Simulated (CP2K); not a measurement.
A run of CP2K 2026.2 is set up as follows.

tlcl_bands.inp

```
&GLOBAL
  PROJECT tlcl_bands
  RUN_TYPE ENERGY_FORCE
  PRINT_LEVEL LOW
&END GLOBAL
&FORCE_EVAL
  METHOD QS
  STRESS_TENSOR ANALYTICAL
  &DFT
    BASIS_SET_FILE_NAME BASIS_MOLOPT_UZH
    POTENTIAL_FILE_NAME GTH_POTENTIALS
    &MGRID
      CUTOFF 450
      REL_CUTOFF 60
      NGRIDS 5
    &END MGRID
    &QS
      METHOD GPW
      EPS_DEFAULT 1.0E-10
    &END QS
    &KPOINTS
      SCHEME MONKHORST-PACK 7 7 7
      GAMMA_CENTERED T
      SYMMETRY T
      SYMMETRY_BACKEND SPGLIB
    &END KPOINTS
    &SCF
      SCF_GUESS ATOMIC
      EPS_SCF 1.0E-6
      MAX_SCF 100
      ADDED_MOS 10
      CHOLESKY OFF
      EPS_EIGVAL 1.0E-7
      &DIAGONALIZATION ON
        ALGORITHM STANDARD
      &END DIAGONALIZATION
      &MIXING ON
        METHOD BROYDEN_MIXING
        ALPHA 0.4
        BETA 1.5
        NBUFFER 8
      &END MIXING
      &SMEAR ON
        METHOD FERMI_DIRAC
        ELECTRONIC_TEMPERATURE [K] 116.045
      &END SMEAR
    &END SCF
    &XC
      &XC_FUNCTIONAL
        &LDA_X
        &END LDA_X
        &LDA_C_PW
        &END LDA_C_PW
      &END XC_FUNCTIONAL
    &END XC
    &PRINT
      &KPOINTS ON
      &END KPOINTS
      &MULLIKEN ON
      &END MULLIKEN
      &MO ON
        ENERGIES T
        OCCUPATION_NUMBERS T
        &EACH
          QS_SCF 0
        &END EACH
        ADD_LAST NUMERIC
      &END MO
      &LOWDIN ON
      &END LOWDIN
      &HIRSHFELD ON
        SHAPE_FUNCTION DENSITY
      &END HIRSHFELD
      &BAND_STRUCTURE
        FILE_NAME bands.bs
        ADDED_MOS 2
        &KPOINT_SET
          UNITS B_VECTOR
          NPOINTS 8
          SPECIAL_POINT GAMMA 0.00000000 0.00000000 0.00000000
          SPECIAL_POINT X 0.00000000 0.50000000 0.00000000
          SPECIAL_POINT M 0.50000000 0.50000000 0.00000000
          SPECIAL_POINT GAMMA 0.00000000 0.00000000 0.00000000
          SPECIAL_POINT R 0.50000000 0.50000000 0.50000000
          SPECIAL_POINT X 0.00000000 0.50000000 0.00000000
        &END KPOINT_SET
        &KPOINT_SET
          UNITS B_VECTOR
          NPOINTS 8
          SPECIAL_POINT M 0.50000000 0.50000000 0.00000000
          SPECIAL_POINT R 0.50000000 0.50000000 0.50000000
        &END KPOINT_SET
      &END BAND_STRUCTURE
    &END PRINT
  &END DFT
  &SUBSYS
    &CELL
      A 3.8340000000 0.0000000000 0.0000000000
      B 0.0000000000 3.8340000000 0.0000000000
      C 0.0000000000 0.0000000000 3.8340000000
      PERIODIC XYZ
    &END CELL
    &COORD
      Tl  0.0000000000 0.0000000000 0.0000000000
      Cl  1.9170000000 1.9170000000 1.9170000000
    &END COORD
    &KIND Tl
      BASIS_SET TZVP-MOLOPT-PBE-GTH-q13
      POTENTIAL GTH-PADE-q13
    &END KIND
    &KIND Cl
      BASIS_SET TZVP-MOLOPT-PBE-GTH-q7
      POTENTIAL GTH-PADE-q7
    &END KIND
    &PRINT
      &ATOMIC_COORDINATES ON
      &END ATOMIC_COORDINATES
      &CELL ON
      &END CELL
    &END PRINT
  &END SUBSYS
  &PRINT
    &FORCES ON
    &END FORCES
    &STRESS_TENSOR ON
    &END STRESS_TENSOR
  &END PRINT
&END FORCE_EVAL
```

Potentials or basis: GTH_POTENTIALS Tl GTH-PADE-q13, Cl GTH-PADE-q7; TZVP-MOLOPT-PBE-GTH basis.

Command:

```console
$ OMP_NUM_THREADS=2 cp2k.psmp -i tlcl_bands.inp -o tlcl_bands.out
```

Problem. Predict the pressure.

Solution. -3.0 GPa.

Problem. What does it give for the band gap along the path?

Solution. 1.82 eV, direct.

Levels at the corners of the path, in eV from the valence-band top:
| point | band 6 | band 7 | band 8 | band 9 | band 10 | band 11 | band 12 | band 13 | band 14 | band 15 |
| --- | --- | --- | --- | --- | --- | --- | --- | --- | --- | --- |
| Γ | -9.59 | -4.71 | -1.51 | -1.51 | -1.51 | 7.60 | 7.60 | 7.60 | 7.86 | 7.86 |
| X | -9.58 | -5.57 | -1.05 | -1.05 | 0.00 | 1.82 | 6.40 | 6.40 | 11.55 | 11.89 |
| M | -9.51 | -3.51 | -3.04 | -3.04 | -1.01 | 4.72 | 4.72 | 8.23 | 8.31 | 11.41 |
| Γ | -9.59 | -4.71 | -1.51 | -1.51 | -1.51 | 7.60 | 7.60 | 7.60 | 7.86 | 7.86 |
| R | -9.51 | -2.28 | -2.00 | -2.00 | -2.00 | 2.30 | 2.30 | 2.30 | 12.78 | 12.78 |
| X | -9.58 | -5.57 | -1.05 | -1.05 | 0.00 | 1.82 | 6.40 | 6.40 | 11.55 | 11.89 |
| M | -9.51 | -3.51 | -3.04 | -3.04 | -1.01 | 4.72 | 4.72 | 8.23 | 8.31 | 11.41 |
| R | -9.51 | -2.28 | -2.00 | -2.00 | -2.00 | 2.30 | 2.30 | 2.30 | 12.78 | 12.78 |

Caveat: spin-orbit coupling is left out, which moves the levels of the heavy elements; the basis of atomic orbitals isn't converged, which shifts pressures, moduli and gaps.

The LDA band structure behind this (2 atoms in its input) took 19 s on 2 threads of Arm Neoverse V2. The host was shared with other jobs.
